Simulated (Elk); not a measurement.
An Elk run on SiOs with settings drawn from a wide range, so not all are converged; totals and levels move with the basis, and no second program has checked them. Computed with DFT, PBEsol, all-electron APW+lo, Dirac cores, scalar-relativistic bands (Elk 11.2.3 with local patches). Elk's input is in atomic units.

Command: `OMP_NUM_THREADS=1 elk` The run took 56 s on 1 thread of Arm Neoverse N1, with other jobs on the host, peak memory 0.09 GiB.

```
tasks
  0
  110
  115
  21

xctype
  22

rgkmax
  5.5

gmaxvr
  18

lmaxapw
  8

lmaxo
  8

lmaxi
  3

nrmtscf
  2.5

nempty
  8

epspot
  1e-05

epsengy
  1e-05

maxscl
  60

swidth
  0.002

stype
  0

lradstp
  2

mixtype
  3

hmaxvr
  4

nxlo
  1

tforce
  .true.

sppath
  './'

avec
  5.51435632731 0.00000000000 0.00000000000
  0.00000000000 5.51435632731 0.00000000000
  0.00000000000 0.00000000000 5.51435632731

atoms
  2
  'Si.in'
  1
  0.500000000000 0.500000000000 0.500000000000   0.000 0.000 0.000
  'Os.in'
  1
  0.000000000000 0.000000000000 0.000000000000   0.000 0.000 0.000

ngridk
  8 8 8

plot1d
  8 30
  0.0000000000 0.0000000000 0.0000000000
  0.0000000000 0.5000000000 0.0000000000
  0.5000000000 0.5000000000 0.0000000000
  0.0000000000 0.0000000000 0.0000000000
  0.5000000000 0.5000000000 0.5000000000
  0.0000000000 0.5000000000 0.0000000000
  0.5000000000 0.5000000000 0.5000000000
  0.5000000000 0.5000000000 0.0000000000
```

Muffin-tin radii in the species files: Os 1.98, Si 1.55 bohr.

The cell is the one relaxed in the Materials Project (mp-10015), not relaxed further here; entries there can be hypothetical. The listed cell was then made from it by scaling, straining or moving an atom.

Spin–orbit coupling is left out, though it moves levels of the heavy atoms by tenths of an eV or more.

Problem. What does the run give?

Solution. It converged; total energy -17566.4687 Ha, charge error 0.0357 e; sphere charges Si1 10.73, Os2 72.16 e; gap none; Si1 core levels 1s 1777.7, 2s 134.7, 2p1/2 91.4, 2p3/2 90.7 eV below the Fermi level; 17 SCF iterations.
